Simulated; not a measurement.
LiO:

```
O Li
1.0
     2.67161    0.00000    0.00000
     0.00000    2.67161    0.00000
     0.00000    0.00000    2.13188
O Li
1 1
Cartesian
  1.3358 1.3358 1.0659
  0.0000 0.0000 0.0000
```

The cell comes from a database or a generator and needn't be the stable form of this composition.

| Quantity | Value |
| --- | --- |
| Program | unnamed code |
| Task | single point |
| Functional | PBE |
| Potentials or basis | all-electron LAPW, scalar-relativistic |
| Cutoff | 301 eV (chosen from the basis error) |
| Basis error allowed | 0.001 eV/atom |
| k mesh | 10 × 10 × 12 |
| Occupations | fermi-dirac, width 0.05 eV |
| Spin | no spin polarisation |

On this cell: pressure -1.5 GPa; largest force under 0.003 eV/Å; band gap on the k mesh none (metal or under the smearing width).

The same run follows on a disturbed copy (atoms moved at random, drawn with an rms of 0.05 Å):

```
CELL_PARAMETERS angstrom
2.67161 0.00000 0.00000
0.00000 2.67161 0.00000
0.00000 0.00000 2.13188
ATOMIC_POSITIONS crystal
O 0.50258 0.48700 0.49423
Li 0.01446 0.01639 0.98202
```

Q: What changes?

A: The energy (extrapolated to zero smearing) moves by +2.7 meV/atom; pressure -1.2 GPa; largest force 0.124 eV/Å; band gap on the k mesh none (metal or under the smearing width).

Forces in eV/Å, atoms in the order of the input:
```
O    0.048  0.111 -0.025
Li  -0.048 -0.111  0.025
```

Stress tensor (GPa, compression positive):
```
 0.73  0.30 -0.06
 0.30  0.57 -0.14
-0.06 -0.14 -4.87
```

Caveats: an odd number of electrons without spin polarisation forces a metal; a magnetic or distorted state may lie lower.

Timing: of two timed runs behind this (PBE single point; inputs of 2 atoms), the shorter took 4.4 s of wall time and the longer 22 s, on one thread of AMD EPYC 9R45 (Zen 5). Launch command: `dft run input.yaml --threads 1 --pin off --max-ram 3072MiB --backend cpu --events-out ev --progress --plain --runs-dir out`. The hosts were shared with other jobs. The program was a development build.
